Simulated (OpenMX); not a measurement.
## CuPd in OpenMX: convergence with criterion

CuPd:

```
CELL_PARAMETERS angstrom
1.35458 0.78207 4.21895
-1.35458 0.78207 4.21895
0.00000 -1.56413 4.21895
ATOMIC_POSITIONS crystal
Pd 0.49170 0.49803 0.50869
Cu 0.00063 0.00073 0.99950
```

The cell comes from a database or a generator and needn't be the stable form of this composition.

The cell isn't the ideal one: atoms moved at random, drawn with an rms of 0.02 Å.

| Quantity | Value |
| --- | --- |
| Program | OpenMX 3.8.5 |
| Task | convergence study |
| Functional | PBE |
| Potentials or basis | OpenMX 2013 PBE set, Pd7.0-s3p2d1, Cu6.0H-s2p2d1, grid cutoff 500 Ry |
| k mesh | 9 × 9 × 9 |
| Occupations | fermi-dirac, width 0.05 eV |
| Spin | no spin polarisation |

These are the settings of the first run; the series varies criterion, with any setting tied to it.

Hardware: 1 thread of Arm Neoverse V1 (shared host).

```csv
criterion,"energy less the tightest run, at zero smearing (meV/atom)",SCF cycles,CPU time (s),peak memory (GiB)
1.0e-3,-0.07,12,48,0.53
1.0e-4,0.04,13,49,0.53
1.0e-5,0.00,15,52,0.53
1.0e-6,0.00,16,54,0.53
1.0e-7,0.00,16,54,0.53
1.0e-8,0.00,19,59,0.53
1.0e-9,0.00,20,61,0.53
1.0e-10,0.00,21,63,0.53
```

Against the tightest run, the energy stays within 1 meV/atom from 1.0e-3 on. The tightest run that finished is the yardstick and may itself not be fully converged.
